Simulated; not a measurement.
# Stability checks on a candidate for GaNi

It was relaxed at this level from a cell as deposited in COD.

Level of theory: DFT PBE, scalar-relativistic, plane waves, PAW. Plane waves to 420 eV, an 18×18×18 mesh through Γ for the 2-atom cell and 0.10 eV Gaussian smearing; no spin polarisation.

```
Ga Ni
1.0
     2.91801    0.00000    0.00000
     0.00000    2.91801    0.00000
     0.00000    0.00000    2.91801
Ga Ni
1 1
Direct
  0.00000 0.00000 0.00000
  0.50000 0.50000 0.50000
```

Formation energies are uncorrected and refer to the elements' standard structures at the same level.

**Question.** These tests were run: energy against the elements; phonons at Γ; elastic tensor. What do they show?

**Answer.**

```json
{"test": "energy against the elements", "result": "−0.35 eV/atom"}
{"test": "phonons at Γ", "result": "lowest optical mode 196 cm⁻¹"}
{"test": "elastic tensor", "result": "least eigenvalue 27 GPa"}
```

It fails none of these tests. Competing phases weren't compared here. Phonons away from Γ weren't computed.

Trial moments died out on the coarse mesh, so the last step has no spin; another magnetic start might hold. The run for the phonons used a 20×20×20 k mesh and Fermi–Dirac smearing of 0.15 eV. The run for the elastic tensor used a 20×20×20 k mesh and Fermi–Dirac smearing of 0.15 eV.

Wall-clock times, where recorded: PBE single point (2 atoms), 1.5 s; PBE cell relaxation (2 runs, 2 atoms), 4.1 to 12 s each; PBE phonon run, 46 s; PBE elastic-constant run (2 atoms), 1.7 min. They ran on one thread of Intel Xeon 6975P-C (Granite Rapids). This isn't a like-for-like benchmark. The hosts were shared with other jobs. The program was a development build.
